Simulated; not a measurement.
**MgH₁₂SO₉: Field gradients at the nuclei**

The cell is a refined structure from the COD, its atoms then relaxed with PBE in this cell.

Space group R3:H (No. 146); a = 8.8375, c = 9.0829 Å, γ = 120.00°.

| site | Wyckoff | site symmetry | x | y | z |
| --- | --- | --- | --- | --- | --- |
| Mg | 3a | 3. | 0.0000 | 0.0000 | 0.9979 |
| H2 | 9b | 1 | 0.0356 | 0.4795 | 0.5048 |
| H5 | 9b | 1 | 0.1272 | 0.3627 | 0.5011 |
| H8 | 9b | 1 | 0.1584 | 0.1813 | 0.2502 |
| H11 | 9b | 1 | 0.9181 | 0.6513 | 0.4556 |
| S | 3a | 3. | 0.0000 | 0.0000 | 0.5030 |
| O15 | 9b | 1 | 0.1294 | 0.1795 | 0.4308 |
| O18 | 9b | 1 | 0.1336 | 0.4685 | 0.5449 |
| O21 | 9b | 1 | 0.8590 | 0.5233 | 0.4768 |

One atom of each set is listed; the run and its k-mesh use a cell of 23 atoms with edges of 5.93, 5.93, 5.93 Å.

Computed with an electronic-structure code: DFT, PBE, plane waves and PAW, scalar-relativistic, 420 eV cutoff, Γ-centred 3×3×3 k-points, Fermi–Dirac smearing 0.02 eV.

C_Q = eQV_zz/h, which is 24.18 MHz for Q = 1 b and V_zz = 10²¹ V/m²; η = (V_xx − V_yy)/V_zz.

Mg-25: I = 5/2, Q = 199.4 mb; ²H: I = 1, Q = 2.858 mb; ³³S: I = 3/2, Q = -69.40 mb; ¹⁷O: I = 5/2, Q = -25.58 mb. Q values from Pyykkö, Mol. Phys. 116, 1328 (2018).

(1) Give the quadrupolar parameters of the distinct sites.

Answers

(1) 

```
site  atoms                                             first shell  V_zz (10²¹ V/m²)     η  C_Q (MHz)
  Mg      1                                      6 O at 2.07–2.15 Å            -0.014  0.00     -0.070
  H2      3                       1 O at 0.99 Å; also 1 O at 1.80 Å              3.29  0.14      0.228
  H5      3                       1 O at 0.99 Å; also 1 O at 1.75 Å              3.16  0.14      0.218
  H8      3                       1 O at 1.01 Å; also 1 O at 1.66 Å              2.66  0.14      0.184
 H11      3                       1 O at 1.00 Å; also 1 O at 1.71 Å              2.92  0.12      0.202
   S      1                                           3 O at 1.56 Å             -20.9  0.00       35.1
 O15      3                  1 S at 1.56 Å; also 3 H at 1.66–1.75 Å             12.33  0.06      -7.63
 O18      3                           2 H at 0.99 Å, 1 Mg at 2.07 Å            -14.23  0.68       8.80
 O21      3  2 H at 1.00–1.01 Å, 1 Mg at 2.15 Å; also 1 H at 1.80 Å            -11.46  0.77       7.09
```

An axis of threefold or higher order runs through Mg and S, so V_zz lies along it and η is zero. At H2, H5, H8 and H11 V_zz points along its bond to O (within 3°) in each case. At O15 V_zz points along its bond to S (within 2°). At O18 V_zz stands upright on the plane through its three neighbours (within 5°).

The lattice is static: at room temperature water may turn and average the couplings of its hydrogen.

Time and hardware: the run behind this (23 atoms in its input) took 34 s (wall time) on one thread of Intel Xeon Platinum 8488C (Sapphire Rapids). The command was `dft run input.yaml --threads 1 --pin off --max-ram 2560MiB --backend cpu --events-out ev --progress --plain --runs-dir out`. The host was shared, and the program was a development build.
